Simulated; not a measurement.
Space group Pm-3m (No. 221). a = 4.008 Å, b = 4.008 Å, c = 4.008 Å, α = 90.00°, β = 90.00°, γ = 90.00°
```tsv
atom	site	symmetry	x	y	z
Sc	1a	m-3m	0.0000	0.0000	0.0000
Pd	3c	4/mm.m	0.0000	0.5000	0.5000
```

Equation of state of this ScPd₃ structure (not necessarily the ground state), with shape and atoms relaxed at each volume where symmetry leaves them free. It has no gap at any of these volumes. Theory: DFT PBE, scalar-relativistic, plane waves, PAW.

Cutoff 420 eV; k points 10×10×10 on the computed 4-atom cell (Γ-centred); Gaussian smearing, width 0.10 eV; no spin polarisation.

| V (Å³/atom) | E − E(largest V) (meV/atom) | P (GPa) |
| --- | --- | --- |
| 14.160 | 74.80 | 25.32 |
| 14.643 | 11.03 | 17.20 |
| 15.125 | -30.33 | 10.41 |
| 15.608 | -52.97 | 4.74 |
| 16.091 | -59.98 | 0.00 |
| 16.574 | -53.89 | -3.97 |
| 17.056 | -36.82 | -7.30 |
| 17.700 | 0.00 | -10.90 |

Fit a third-order Birch–Murnaghan equation to E(V).

V0 = 16.09 Å³/atom, B0 = 145 GPa, B0' = 4.9.

Wall times with 4 atoms in the input, where recorded: PBE single point (7 runs), 6.2 to 7.4 s each; PBE cell relaxation, 42 s. They ran on one thread (processor not recorded). The times give a sense of scale, and aren't a controlled comparison. The program was a development build.
